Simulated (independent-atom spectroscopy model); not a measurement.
# Electron backscattering and penetration of KEuS₂

Material: KEuS₂, density 4.006 g/cm³ (from a cell in the Crystallography Open Database). Simulated by single-scattering Monte Carlo in a thick homogeneous target (6000 tracks per energy, so values carry statistical noise): Dirac partial-wave elastic cross sections of free atoms and continuous slowing down by the Joy-Luo formula, without straggling or secondary electrons. Tracks are followed down to 3 % of the beam energy or 100 eV, whichever is larger.

Beam tilt 0° from the normal.

| beam (keV) | backscatter coefficient | mean exit energy / beam energy | depth holding 99 % of tracks (nm) | median deposition depth (nm) | radius holding 90 % of exits (nm) |
| --- | --- | --- | --- | --- | --- |
| 7 | 0.33 | 0.71 | 430 | 130 | 220 |
| 30 | 0.36 | 0.72 | 4400 | 1300 | 2500 |
| 50 | 0.37 | 0.72 | 10000 | 3100 | 5800 |

Run: 2.6 s of CPU time on 1 thread of Intel(R) Xeon(R) Processor @ 2.60GHz (shared host), peak memory 0.87 GiB.
